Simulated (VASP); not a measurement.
Set up this calculation in VASP 6.6.1, as the native input.

| Quantity | Value |
| --- | --- |
| Task | relaxation of cell and atoms |
| Functional | AM05 |
| Potentials or basis | VASP PAW PBE potentials, release 64 (Sr_sv, Sn_d, O) |
| Cutoff | 600 eV |
| k mesh | 8 × 8 × 8 |
| Occupations | gaussian, width 0.03 eV |
| Spin | no spin polarisation |
| Further INCAR settings | ALGO = Normal; EDIFF = 1e-06; IBRION = 2; EDIFFG = -0.01; NSW = 90; ISIF = 3 |

The structure of Sr3SnO lies in POSCAR:

```
Sr3SnO
1.0
    5.1200000000      0.0000000000      0.0000000000
    0.0000000000      5.1200000000      0.0000000000
    0.0000000000      0.0000000000      5.1200000000
Sr Sn O
3 1 1
Direct
    0.0000000000      0.5000000000      0.5000000000
    0.5000000000      0.0000000000      0.5000000000
    0.5000000000      0.5000000000      0.0000000000
    0.0000000000      0.0000000000      0.0000000000
    0.5000000000      0.5000000000      0.5000000000
```

The input as run:

INCAR

```
  ALGO = Normal
  EDIFF = 1E-6
  EDIFFG = -0.01
  ENCUT = 600
  GGA = AM
  IBRION = 2
  ISIF = 3
  ISMEAR = 0
  LASPH = True
  LCHARG = False
  LREAL = False
  LWAVE = False
  NELM = 80
  NSW = 90
  PREC = Accurate
  SIGMA = 0.03
```

KPOINTS

```
k-points
0
Gamma
  8 8 8
```

Potentials or basis: VASP PAW PBE potentials, release 64 (Sr_sv, Sn_d, O).

Launch:

```sh
$ cat potpaw_PBE.64/Sr_sv/POTCAR potpaw_PBE.64/Sn_d/POTCAR potpaw_PBE.64/O/POTCAR > POTCAR
$ mpirun -np 1 vasp_std > vasp.out
```

Results of the run:

```
Relaxed volume                         : 26.79 Å³/atom
Relaxed cell                           : a = 5.117 Å, b = 5.117 Å, c = 5.117 Å, α = 90.00°, β = 90.00°, γ = 90.00°
Space group after relaxing (to 0.05 Å) : Pm-3m (No. 221)
Energy gained by relaxing              : 0.0 meV/atom
Ionic steps                            : 2
Pressure after relaxing                : 0.0 GPa
Band gap on the k mesh                 : none (metal or under the smearing width)
```

Caveat: the PAW data sets were made with another functional, which shifts forces and pressure a little.

It took 2 min on 1 thread of Intel(R) Xeon(R) 6975P-C (Granite Rapids) (shared host), peak memory 0.38 GiB.
